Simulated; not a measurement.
**Relativity in HgPt**

```xyz
2
Lattice="2.9710 0.0000 0.0000 0.0000 2.9710 0.0000 0.0000 0.0000 3.8250" Properties=species:S:1:pos:R:3 pbc="T T T"
Hg    0.0000    0.0000    0.0000
Pt    1.4855    1.4855    1.9125
```

Atom numbers follow the list: Hg1, Pt2.

The cell comes from COD entry 1523215, which wasn't checked; take it as a given geometry.

One fixed cell is solved with PBE by PAW with the default files under different relativistic treatments. Pressure is positive in compression.

The runs use a Γ-centred 12×12×10 k mesh, Fermi–Dirac smearing of 0.03 eV, cutoff 420 eV, no spin polarisation.

```csv
setting,P (GPa),"lowest level at Γ above −25 eV, from the valence-band top or, without a gap, the Fermi level (eV)"
scalar-relativistic,?,-10.62
with spin–orbit coupling,?,-10.68
```

**Question.** Fill in "P (GPa)" for the row "scalar-relativistic".

**Answer.** 11.95.

**Question.** What belongs in the row "with spin–orbit coupling", column "P (GPa)"?

**Answer.** 10.92.

Of two timed runs behind this (inputs of 2 atoms), the shorter took 21 s of wall time and the longer 34 s, on one thread of Intel Xeon Platinum 8488C (Sapphire Rapids), where recorded. Some hosts were shared with other jobs. The program was a development build.
